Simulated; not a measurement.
An input and the part of its output that reports the observables at the nuclei.

The cell is a computed structure from the Materials Project (it need not be an observed phase), taken as it stands.

```yaml
crystal:
  lattice:
    - [10.071659, 0.0, 0.0]
    - [0.0, 5.650224, 0.0]
    - [0.0, 0.0, 4.914218]
  atoms:
    - { symbol: V, position: [0.259788, 0.114752, 0.468683] }
    - { symbol: V, position: [0.759788, 0.385248, 0.468683] }
    - { symbol: V, position: [0.240212, 0.614752, 0.968683] }
    - { symbol: V, position: [0.740212, 0.885248, 0.968683] }
    - { symbol: O, position: [0.815579, 0.18769, 0.260904] }
    - { symbol: O, position: [0.315579, 0.31231, 0.260904] }
    - { symbol: O, position: [0.184421, 0.81231, 0.760904] }
    - { symbol: O, position: [0.684421, 0.68769, 0.760904] }
    - { symbol: F, position: [0.099398, 0.554958, 0.175245] }
    - { symbol: F, position: [0.599398, 0.945042, 0.175245] }
    - { symbol: F, position: [0.310569, 0.825175, 0.245264] }
    - { symbol: F, position: [0.810569, 0.674825, 0.245264] }
    - { symbol: F, position: [0.097167, 0.058304, 0.346866] }
    - { symbol: F, position: [0.597167, 0.441696, 0.346866] }
    - { symbol: F, position: [0.400602, 0.054958, 0.675245] }
    - { symbol: F, position: [0.900602, 0.445042, 0.675245] }
    - { symbol: F, position: [0.189431, 0.325175, 0.745264] }
    - { symbol: F, position: [0.689431, 0.174825, 0.745264] }
    - { symbol: F, position: [0.902833, 0.941696, 0.846866] }
    - { symbol: F, position: [0.402833, 0.558304, 0.846866] }
kpoints:
  mp_grid: { grid: [3, 4, 5] }
scf:
  occupations: { method: fermi_dirac, width: 0.02 }
hamiltonian:
  xc: pbe
  pseudopotentials: { kind: paw }
output:
  forces: true
  stress: true
  populations: true
  efg:
    quadrupole_moments_barn: { V: -0.052, O: -0.02558 }
    contact_densities: true
  write_density: true
  write_potential: true
  elf: true
  volumetric_format: npy
```

```sh
dft run input.yaml --threads 1 --pin off --max-ram 2560MiB --backend cpu --events-out ev --progress --plain --runs-dir out
```

Of the output, the block on the nuclei alone is shown; the set-up, the SCF iterations, energies, forces and stress are cut. One atom of each set with nearly equal values is shown.

```
--- PAW observables at the nuclei: V_zz in 10²¹ V/m², potentials from the cell's mean, atoms counted from 1 ---
  atom   1  V  V_zz =   +10.970954   η = 0.4188   by run symmetry: allowed   C_q = -13.7944 MHz
            electrostatic potential = -2681.130414 V   contact ρ = 66014.689576 e/Å³
  atom   5  O  V_zz =    +3.891144   η = 0.6637   by run symmetry: allowed   C_q = -2.4068 MHz
            electrostatic potential = -616.610800 V   contact ρ = 2162.141587 e/Å³
  atom   9  F  V_zz =    -7.688838   η = 0.7608   by run symmetry: allowed
            electrostatic potential = -733.773603 V   contact ρ = 3129.864723 e/Å³
  atom  11  F  V_zz =   +13.438764   η = 0.2032   by run symmetry: allowed
            electrostatic potential = -733.102643 V   contact ρ = 3127.690319 e/Å³
  atom  13  F  V_zz =    -7.191677   η = 0.8875   by run symmetry: allowed
            electrostatic potential = -733.791472 V   contact ρ = 3129.978510 e/Å³
```

Hardware: 1 thread of Arm Neoverse V2 (aarch64; 8 cores open to the job, memory cap 2.5 GiB, no GPU), a shared host with a load of 0.8 a core. Wall time 79 s, CPU time 80 s, peak memory 0.69 GiB.

The largest force is 1.3 eV/Å, so the atoms aren't at the calculated equilibrium and relaxing them would move these values.
